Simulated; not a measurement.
## Two states of CuF₂

```xyz
6
Lattice="3.3378 0.0000 0.0000 0.0000 4.6087 0.0000 -2.7945 0.0000 4.6307" Properties=species:S:1:pos:R:3 pbc="T T T"
Cu    0.0000    0.0000    0.0000
Cu   -1.3973    2.3044    2.3154
F     0.0291    1.3679    1.3665
F     1.9114    3.6722    0.9488
F     0.5141    3.2409    3.2642
F    -1.3681    0.9365    3.6819
```

Method: r2SCAN, with U_eff = 1.19 eV on Cu d (all-electron-ortho-atomic projectors); PAW, plane waves to 500 eV, 6×4×4 Γ-centred mesh, fermi-dirac occupations (width 0.1 eV), atoms fixed.

State A: Cu1 up, Cu2 up (collinear spin). State B: Cu1 down, Cu2 up (collinear spin).

Problem. Compare the two self-consistent states.

Solution. State B is lower by 6.5 meV an atom at zero smearing.

| state | free energy (meV/atom) | largest moment in a small sphere (μB) | net moment (μB/cell) | gap on mesh (eV) | pressure (GPa) | largest force (eV/Å) |
| --- | --- | --- | --- | --- | --- | --- |
| A | 6.5 | 0.80 | 2.00 | 1.34 | -4.3 | 0.10 |
| B | 0.0 | 0.77 | 0.00 | 1.76 | -4.6 | 0.18 |

Origin: a database entry at a rescaled volume.

Time and hardware: of two timed runs behind this (inputs of 6 atoms), the shorter needed 43 s of wall time and the longer 61 s, on one thread of AMD EPYC 9R45 (Zen 5). The hosts were shared, and the program was a development build.
